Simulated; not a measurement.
A relaxation computed with an electronic-structure code, from input to last step.

```yaml
crystal:
  lattice:
    - [5.4019422878, 5.4019422878, 5.4019422878]
    - [-5.4019422878, -5.4019422878, 5.4019422878]
    - [5.4019422878, -5.4019422878, -5.4019422878]
  atoms:
    - { symbol: Au, position: [0.7542835658, 0.2541513079, 0.7544308606] }
    - { symbol: Si, position: [0.002501723, 0.0009590444, 0.7543809075] }
    - { symbol: Si, position: [0.748697201, 0.5046539344, 0.49521803] }
    - { symbol: Si, position: [-0.0039722019, 0.2521415657, 0.5049637121] }
    - { symbol: Si, position: [0.2404515907, -0.0040012682, 0.4947366026] }
    - { symbol: Si, position: [0.2504362845, 0.7502473389, 0.7507515796] }
    - { symbol: Si, position: [0.4975972224, 0.4987728862, 0.7472746088] }
    - { symbol: Si, position: [0.752206605, -0.0036235443, 0.006893372] }
    - { symbol: Si, position: [0.7503271887, 0.7501990463, 0.2507684236] }
    - { symbol: Si, position: [0.0032101933, 0.499511839, 0.2519884957] }
    - { symbol: Si, position: [0.2504047964, 0.2502071576, 0.2507811996] }
    - { symbol: Si, position: [0.4985060477, 0.001934541, 0.2495882781] }
    - { symbol: Si, position: [0.5049417201, 0.7588612904, 0.5071350042] }
    - { symbol: Si, position: [-0.0019046535, 0.7417007564, -0.0033634345] }
    - { symbol: Si, position: [0.2603245672, 0.5041547948, 0.0064235272] }
    - { symbol: Si, position: [0.5027387705, 0.2484918584, -0.0054400427] }
    - { symbol: Si, position: [0.4842178051, 0.2404317135, 0.73344864] }
    - { symbol: Si, position: [0.7564312596, 0.0016576681, 0.7644795255] }
    - { symbol: Si, position: [0.4998905782, 0.5031909841, 0.4996847369] }
    - { symbol: Si, position: [0.7445864548, 0.2581748343, 0.4982260464] }
    - { symbol: Si, position: [-0.005127762, 0.0004558547, 0.5016029162] }
    - { symbol: Si, position: [7.00478e-05, 0.7482673015, 0.7495601909] }
    - { symbol: Si, position: [0.2496955536, 0.5011225365, 0.7520676063] }
    - { symbol: Si, position: [0.5008870616, -0.0005143184, -0.000840205] }
    - { symbol: Si, position: [0.5058398096, 0.7566124411, 0.2565223086] }
    - { symbol: Si, position: [0.7510343512, 0.5000467469, 0.245161468] }
    - { symbol: Si, position: [0.0009200893, 0.2496684812, 0.2542621214] }
    - { symbol: Si, position: [0.2463671244, -0.0027520896, 0.2473331057] }
    - { symbol: Si, position: [0.2512532766, 0.7523495743, 0.5023511074] }
    - { symbol: Si, position: [0.749820335, 0.7440043159, 1.96161e-05] }
    - { symbol: Si, position: [0.0166255874, 0.4994118737, 0.0109329208] }
    - { symbol: Si, position: [0.2545031568, 0.2508952584, 0.0019150957] }
  host:
    lattice:
      - [0.0, 2.7009711439, 2.7009711439]
      - [2.7009711439, 0.0, 2.7009711439]
      - [2.7009711439, 2.7009711439, 0.0]
    atoms:
      - { symbol: Si, position: [0.75, 0.75, 0.75] }
      - { symbol: Si, position: [0.5, 0.5, 0.5] }
total_charge: 1
basis:
  ecutwfc: 420
  xc_grid: 2
kpoints:
  mp_grid: { grid: [3, 3, 3], shift: [0.0, 0.0, 0.0] }
hamiltonian:
  xc: lda
scf:
  occupations: { method: gaussian, width: 0.02 }
output:
  forces: true
  stress: false
  eigenvalues: true
  charged_corrections:
    defect_position: [0.75, 0.25, 0.75]
    epsilon: [[13.2637, 0.0, 0.0], [0.0, 13.2637, 0.0], [0.0, 0.0, 13.2637]]
  write_density: true
  write_potential: true
  elf: true
  volumetric_format: npy
relax:
  adjacent_minimum: "off"
  f_tol: 0.025
  max_steps: 45
```

```bash
dft run input.yaml --threads 4 --pin off --max-ram 8192MiB --backend cpu --events-out ev --progress --plain --runs-dir out
```

All numbers below come from an electronic-structure code, DFT LDA, scalar-relativistic, plane waves, PAW.

The cell holds a point defect: Au on a Si site (a), charge +1.

Of 4 frames 4 are shown, positions in Å and forces in eV/Å; the SCF threshold varies from step to step. The mark taken_back stands on steps that the optimiser undid.

```xyz
32
Lattice="5.4019 5.4019 5.4019 -5.4019 -5.4019 5.4019 5.4019 -5.4019 -5.4019" Properties=species:S:1:pos:R:3:forces:R:3 pbc="T T T" step=1 free_energy_over_end_meV_per_atom=1.89
Au    6.7771   -1.3737    1.3721   -0.0884   -0.0998   -0.1997
Si    4.0835   -4.0668   -4.0564   -0.0433   -0.0539    0.0639
Si    3.9934   -1.3568    4.0954    0.0031   -0.2329   -0.0043
Si    1.3443   -4.1113   -1.3872    0.1622   -0.0104   -0.0123
Si    3.9931   -1.3520   -1.3952   -0.1922    0.3904   -0.1866
Si    1.3556   -6.7555    1.3501   -0.0003   -0.0069    0.0176
Si    4.0304   -4.0431    1.3456    0.0176    0.0365    0.0601
Si    4.1202    4.0457    4.0066    0.0112   -0.2592   -0.0156
Si    1.3553   -1.3539    6.7511   -0.0003   -0.0251    0.0040
Si   -1.3198   -4.0422    1.3544    0.1593   -0.1501   -0.1982
Si    1.3558   -1.3536    1.3496    0.0022   -0.0047    0.0015
Si    4.0307    1.3342    1.3551    0.0621   -0.0649   -0.0185
Si    1.3679   -4.1112    4.0875   -0.1856    0.0048   -0.0027
Si   -4.0351   -3.9987    4.0145   -0.0481    0.0713   -0.0828
Si   -1.2825   -1.3519    4.0950    0.1474    0.2985    0.1156
Si    1.3440    1.4028    4.0875    0.0990    0.0758    0.0412
Si    5.2790   -2.6451   -0.0475    0.2790   -0.3564    0.3989
Si    8.2069   -0.0524   -0.0345    0.0888    0.2184    0.2167
Si    2.6814   -2.7171    2.7193    0.0861    0.0051   -0.0124
Si    5.3190   -0.0638    2.7255   -0.2159    0.3374   -0.1596
Si    2.6795   -2.7398   -2.7349   -0.0228   -0.1221   -0.0357
Si    0.0074   -8.0908   -0.0066    0.0223    0.0220   -0.0639
Si    2.7044   -5.4208   -0.0067   -0.0313   -0.0215   -0.0564
Si    2.7040    2.7131    2.7075   -0.0085    0.0039    0.0332
Si    0.0311   -2.7404    5.4340    0.0292   -0.1154    0.0449
Si    2.6802    0.0315    5.4339   -0.0364    0.1518    0.0402
Si    0.0298   -2.7172   -0.0198   -0.0821    0.0088    0.0104
Si    2.6818    0.0096   -0.0201    0.0770   -0.0051    0.0267
Si    0.0068   -5.4206    2.7077    0.0348   -0.0231    0.0234
Si    0.0315    0.0313    8.0694    0.0388    0.1607   -0.0439
Si   -2.5489   -2.6670    2.7285   -0.2793   -0.2267    0.0133
Si    0.0298    0.0091    2.7198   -0.0858   -0.0062   -0.0190
32
Lattice="5.4019 5.4019 5.4019 -5.4019 -5.4019 5.4019 5.4019 -5.4019 -5.4019" Properties=species:S:1:pos:R:3:forces:R:3 pbc="T T T" step=2 free_energy_over_end_meV_per_atom=0.34
Au    6.7653   -1.3708    1.3630   -0.0221   -0.0194   -0.0777
Si    4.0949   -4.0574   -4.0430   -0.0156   -0.0108   -0.0087
Si    3.9964   -1.3641    4.0839    0.0039   -0.0760   -0.0047
Si    1.3542   -4.1143   -1.3965    0.0486   -0.0029   -0.0143
Si    3.9955   -1.3419   -1.3864   -0.0681    0.1359   -0.0691
Si    1.3573   -6.7591    1.3482    0.0002    0.0018    0.0056
Si    4.0194   -4.0554    1.3585   -0.0008    0.0104   -0.0087
Si    4.1170    4.0364    4.0173    0.0080   -0.0803   -0.0060
Si    1.3576   -1.3535    6.7530    0.0014   -0.0040   -0.0001
Si   -1.3029   -4.0578    1.3420    0.0537   -0.0495   -0.0482
Si    1.3563   -1.3555    1.3505    0.0007    0.0005   -0.0009
Si    4.0181    1.3480    1.3391    0.0215   -0.0217    0.0174
Si    1.3566   -4.1143    4.0954   -0.0508    0.0053    0.0009
Si   -4.0431   -3.9958    4.0072   -0.0061    0.0225   -0.0358
Si   -1.2811   -1.3431    4.0877    0.0502    0.1106    0.0383
Si    1.3554    1.4078    4.0944    0.0200    0.0140    0.0218
Si    5.2816   -2.6711   -0.0237    0.0909   -0.1360    0.1758
Si    8.2177   -0.0331   -0.0152    0.0447    0.0745    0.1182
Si    2.6762   -2.7239    2.7231    0.0367    0.0115   -0.0010
Si    5.2972   -0.0340    2.7067   -0.0766    0.1138   -0.0648
Si    2.6854   -2.7369   -2.7322    0.0015   -0.0256    0.0006
Si    0.0089   -8.0880   -0.0122    0.0115    0.0197   -0.0239
Si    2.7016   -5.4253   -0.0115   -0.0101   -0.0209   -0.0250
Si    2.7034    2.7163    2.7098   -0.0100    0.0197    0.0197
Si    0.0297   -2.7357    5.4336   -0.0033   -0.0249   -0.0025
Si    2.6849    0.0301    5.4314    0.0002    0.0272    0.0046
Si    0.0367   -2.7234   -0.0234   -0.0364    0.0111    0.0047
Si    2.6750    0.0142   -0.0220    0.0343   -0.0126   -0.0009
Si    0.0138   -5.4283    2.7097    0.0039   -0.0153    0.0214
Si    0.0284    0.0295    8.0728   -0.0002    0.0261   -0.0037
Si   -2.5574   -2.6829    2.7170   -0.0979   -0.0904   -0.0305
Si    0.0375    0.0146    2.7232   -0.0343   -0.0140   -0.0028
32
Lattice="5.4019 5.4019 5.4019 -5.4019 -5.4019 5.4019 5.4019 -5.4019 -5.4019" Properties=species:S:1:pos:R:3:forces:R:3 pbc="T T T" step=3 free_energy_over_end_meV_per_atom=1.74 taken_back
Au    6.6915   -1.3455    1.3163    0.2182   -0.0129    0.0642
Si    4.1693   -4.0046   -4.0257    0.0001    0.0137    0.0275
Si    3.9977   -1.3748    4.0533   -0.0159    0.1204    0.0103
Si    1.3600   -4.1334   -1.4439   -0.0392    0.0064   -0.0193
Si    3.9880   -1.3305   -1.3563    0.0416   -0.1794    0.0210
Si    1.3577   -6.7602    1.3521   -0.0239    0.0077   -0.0147
Si    3.9528   -4.1237    1.3771    0.0324    0.0239    0.0184
Si    4.1308    4.0258    4.0605    0.0306    0.1180   -0.0449
Si    1.3588   -1.3575    6.7549   -0.0266    0.0181   -0.0189
Si   -1.2430   -4.1034    1.3297   -0.0367    0.0372   -0.0328
Si    1.3705   -1.3577    1.3553   -0.0003    0.0139   -0.0196
Si    3.9556    1.4058    1.3262    0.0296   -0.0099   -0.0131
Si    1.3623   -4.1587    4.1747    0.1474    0.0240   -0.0108
Si   -4.0271   -3.9462    3.9269    0.0187   -0.0818    0.0514
Si   -1.2829   -1.3375    4.0432    0.0204   -0.0869    0.0062
Si    1.3617    1.4196    4.1465   -0.0505   -0.0024    0.0112
Si    5.2161   -2.7336    0.0467    0.0031    0.1487   -0.1583
Si    8.2999   -0.0433    0.1105   -0.2348    0.0587   -0.2975
Si    2.6557   -2.7595    2.7484   -0.0638   -0.0252    0.0216
Si    5.2285    0.0117    2.6483    0.0436   -0.1188    0.1270
Si    2.7056   -2.7289   -2.7328   -0.0123    0.0488    0.0166
Si    0.0394   -8.0634   -0.0507    0.0215   -0.0412   -0.0174
Si    2.6772   -5.4575   -0.0475   -0.0035   -0.0063   -0.0188
Si    2.6826    2.7464    2.7532   -0.0098   -0.0201    0.0198
Si    0.0120   -2.7230    5.4296   -0.0142    0.0140   -0.0529
Si    2.7045    0.0128    5.4334    0.0173   -0.0349    0.0033
Si    0.0729   -2.7453   -0.0294    0.0157   -0.0515   -0.0093
Si    2.6498    0.0479   -0.0431   -0.0495    0.0309   -0.0186
Si    0.0380   -5.4520    2.7485   -0.0214    0.0613    0.0470
Si    0.0183    0.0176    8.0789    0.0084   -0.0419    0.0427
Si   -2.5364   -2.6476    2.5806   -0.0840   -0.0579    0.2308
Si    0.0696    0.0317    2.7358    0.0380    0.0256    0.0277
32
Lattice="5.4019 5.4019 5.4019 -5.4019 -5.4019 5.4019 5.4019 -5.4019 -5.4019" Properties=species:S:1:pos:R:3:forces:R:3 pbc="T T T" step=4 free_energy_over_end_meV_per_atom=0.00
Au    6.7632   -1.3615    1.3531   -0.0104    0.0183   -0.0100
Si    4.1177   -4.0325   -4.0384   -0.0070   -0.0033    0.0026
Si    4.0028   -1.3676    4.0691    0.0009    0.0026   -0.0066
Si    1.3581   -4.1151   -1.4154   -0.0062   -0.0081    0.0062
Si    4.0013   -1.3429   -1.3705   -0.0057    0.0162    0.0011
Si    1.3540   -6.7559    1.3520    0.0100   -0.0069   -0.0102
Si    3.9985   -4.0793    1.3608   -0.0032    0.0100    0.0102
Si    4.1135    4.0337    4.0329   -0.0087    0.0025   -0.0014
Si    1.3539   -1.3566    6.7489    0.0087    0.0085    0.0077
Si   -1.2834   -4.0792    1.3362   -0.0166    0.0111    0.0033
Si    1.3548   -1.3549    1.3477    0.0156   -0.0008    0.0059
Si    3.9993    1.3687    1.3392   -0.0101   -0.0027   -0.0237
Si    1.3595   -4.1116    4.1105    0.0067   -0.0136    0.0060
Si   -4.0453   -4.0012    3.9909    0.0241    0.0225   -0.0052
Si   -1.2851   -1.3391    4.0697   -0.0163   -0.0050    0.0014
Si    1.3565    1.4065    4.1151    0.0012    0.0017   -0.0109
Si    5.2774   -2.6925    0.0140    0.0137   -0.0141   -0.0042
Si    8.2386   -0.0133    0.0147   -0.0086   -0.0055   -0.0082
Si    2.6749   -2.7275    2.7215   -0.0197   -0.0065    0.0011
Si    5.2803   -0.0156    2.6836    0.0159   -0.0062    0.0177
Si    2.6931   -2.7269   -2.7318    0.0046   -0.0053    0.0006
Si    0.0233   -8.0788   -0.0281   -0.0070   -0.0032    0.0139
Si    2.6893   -5.4369   -0.0276    0.0101    0.0100    0.0087
Si    2.6899    2.7258    2.7274    0.0072    0.0013   -0.0032
Si    0.0173   -2.7306    5.4272    0.0159    0.0079    0.0104
Si    2.6939    0.0187    5.4301    0.0003   -0.0044   -0.0019
Si    0.0415   -2.7322   -0.0275    0.0058    0.0092    0.0090
Si    2.6753    0.0193   -0.0235   -0.0230   -0.0043    0.0039
Si    0.0216   -5.4331    2.7297    0.0083   -0.0075   -0.0167
Si    0.0188    0.0184    8.0730    0.0007   -0.0075    0.0016
Si   -2.5605   -2.6976    2.6918   -0.0079   -0.0120   -0.0038
Si    0.0435    0.0225    2.7248    0.0006   -0.0051   -0.0053
```

It took 3.1 min on 4 threads of Intel(R) Xeon(R) Processor @ 2.10GHz (Emerald Rapids), on a shared host, peak memory 1.9 GiB.

Spin–orbit coupling is left out, which can shift energies with elements as heavy as these.